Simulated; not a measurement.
## Spin-resolved density of states of MnAu2 (I4/mmm)

```
Mn Au
1.0
    -1.68150    1.68150    4.29600
     1.68150   -1.68150    4.29600
     1.68150    1.68150   -4.29600
Mn Au
1 2
Direct
  0.00000 0.00000 0.00000
  0.35000 0.35000 0.00000
  0.65000 0.65000 0.00000
```

The geometry is a structure as deposited in COD (the entry's cell lengths or inner coordinates differ somewhat from later room-temperature determinations), held fixed and not relaxed.

Settings: PBE, 14×14×14 k mesh, Fermi–Dirac smearing of 0.05 eV. LAPW is all-electron LAPW. Site moments are integrated in spheres about the atoms. Start moments (μB): Mn1 4. DFT+U (Dudarev's form): U = 3.0 eV on Mn d.

Density of states, smoothed by a Gaussian of 0.15 eV:

| E − E_F (eV) | majority (states/eV/cell) | minority (states/eV/cell) |
| --- | --- | --- |
| -7.00 | 1.97 | 1.15 |
| -6.75 | 2.36 | 1.32 |
| -6.50 | 3.14 | 1.94 |
| -6.25 | 3.26 | 2.05 |
| -6.00 | 2.89 | 2.86 |
| -5.75 | 3.04 | 3.43 |
| -5.50 | 2.76 | 2.89 |
| -5.25 | 3.11 | 2.57 |
| -5.00 | 3.36 | 2.59 |
| -4.75 | 2.95 | 2.22 |
| -4.50 | 2.56 | 2.21 |
| -4.25 | 2.84 | 2.40 |
| -4.00 | 3.72 | 2.42 |
| -3.75 | 4.17 | 2.10 |
| -3.50 | 4.10 | 1.97 |
| -3.25 | 3.28 | 2.39 |
| -3.00 | 2.20 | 2.57 |
| -2.75 | 2.83 | 1.61 |
| -2.50 | 2.80 | 0.89 |
| -2.25 | 1.22 | 0.70 |
| -2.00 | 0.51 | 0.52 |
| -1.75 | 0.43 | 0.46 |
| -1.50 | 0.41 | 0.46 |
| -1.25 | 0.40 | 0.50 |
| -1.00 | 0.40 | 0.57 |
| -0.75 | 0.40 | 0.54 |
| -0.50 | 0.39 | 0.60 |
| -0.25 | 0.39 | 0.67 |
| 0.00 | 0.40 | 0.58 |
| 0.25 | 0.41 | 0.39 |
| 0.50 | 0.41 | 0.32 |
| 0.75 | 0.40 | 0.32 |
| 1.00 | 0.39 | 0.33 |
| 1.25 | 0.39 | 0.36 |
| 1.50 | 0.38 | 0.76 |
| 1.75 | 0.38 | 2.32 |
| 2.00 | 0.38 | 3.64 |
| 2.25 | 0.36 | 3.85 |
| 2.50 | 0.31 | 2.19 |
| 2.75 | 0.28 | 1.23 |
| 3.00 | 0.31 | 1.67 |
| 3.25 | 0.34 | 1.76 |
| 3.50 | 0.34 | 1.04 |
| 3.75 | 0.34 | 0.67 |
| 4.00 | 0.38 | 0.51 |
| 4.25 | 0.56 | 0.43 |
| 4.50 | 0.65 | 0.44 |

Task: What spin moment does the cell carry?

Result: 4.33 μB. Site moments (μB): Mn1 4.24, Au2 0.04, Au3 0.04.

Löwdin populations of d and f shells (filled inner shells left out):

```
 shell    up  down
Mn1 3d  4.92  0.56
Au2 5d  4.90  4.82
Au3 5d  4.90  4.82
```

Further occupied bands lie below the window, the nearest with its top at -7.1 eV.

Spin–orbit coupling is left out although heavy atoms are present. None of this fixes the real material's magnetic order: only patterns that fit the cell were computed, at zero temperature, with a functional that can overstate moments.

Run time: the run behind this (3 atoms in its input) took 6.1 min of wall time on 2 threads of Arm Neoverse V1, with a peak memory of 3.2 GiB. Launch command: `dft run input.yaml --threads 2 --pin off --max-ram 6144MiB --backend cpu --events-out ev --progress --plain --runs-dir out`. The host was shared, so the time is rough. The program was a development build.
